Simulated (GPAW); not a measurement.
Input of a GPAW 26.7.0 run:

File run.py:

```python
from ase.calculators.mixing import SumCalculator
from ase.eos import EquationOfState
from ase.io import Trajectory, read
from ase.units import GPa
from dftd4.ase import DFTD4
from gpaw import GPAW, PW

atoms = read('POSCAR')

traj = Trajectory('eos.traj', 'w')
volumes, energies = [], []
for x in [0.94, 0.96, 0.98, 1.0, 1.02, 1.04, 1.06]:
    a = atoms.copy()
    a.set_cell(atoms.cell * x**(1 / 3), scale_atoms=True)
    calc = GPAW(mode=PW(600),
                xc='MGGA_X_R2SCAN+MGGA_C_R2SCAN',
                kpts={'size': (4, 4, 4), 'gamma': True},
                occupations={'name': 'fermi-dirac', 'width': 0.05},
                nbands=94,
                convergence={'density': 1e-05, 'energy': 1e-05},
                maxiter=150,
                txt=f'eos-{x:.2f}.txt')
    a.calc = SumCalculator([calc, DFTD4(method='r2scan')])
    energies.append(a.get_potential_energy())
    volumes.append(a.get_volume())
    p = -a.get_stress()[:3].mean() / GPa
    calc.write(f'eos-{x:.2f}.gpw')
    traj.write(a)
    print(f'{x:.2f} {volumes[-1]:10.4f} A^3 {energies[-1]:14.6f} eV {p:9.3f} GPa', flush=True)

v0, e0, B = EquationOfState(volumes, energies, eos='birchmurnaghan').fit()
print(f'V0 = {v0:.4f} A^3, E0 = {e0:.6f} eV, B0 = {B / GPa:.2f} GPa')
```

Contents of POSCAR:

```
W
1.0
    5.0830000000      0.0000000000      0.0000000000
    0.0000000000      5.0830000000      0.0000000000
    0.0000000000      0.0000000000      5.0830000000
W
8
Direct
    0.5000000000      0.2500000000      0.0000000000
    0.5000000000      0.7500000000      0.0000000000
    0.7500000000      0.0000000000      0.5000000000
    0.2500000000      0.0000000000      0.5000000000
    0.0000000000      0.5000000000      0.7500000000
    0.0000000000      0.5000000000      0.2500000000
    0.5000000000      0.5000000000      0.5000000000
    0.0000000000      0.0000000000      0.0000000000
```

Potentials or basis: GPAW PAW data sets (gpaw-data 1.2.1), pw.

Run with:

```console
$ OMP_NUM_THREADS=1 python run.py
```

(1) Predict the equilibrium volume.

(2) Predict the bulk modulus.

Results:

(1) 16.06 Å³/atom (rough: see the caveat).

(2) 313 GPa (rough).

Caveat: the PAW data sets were made with another functional, which shifts forces and pressure a little.

Timing: the r2SCAN+D4 equation of state behind this (8 atoms in its input) took 29 min of wall time on one thread of Arm Neoverse V2. The host was shared with other jobs, which can slow a run.
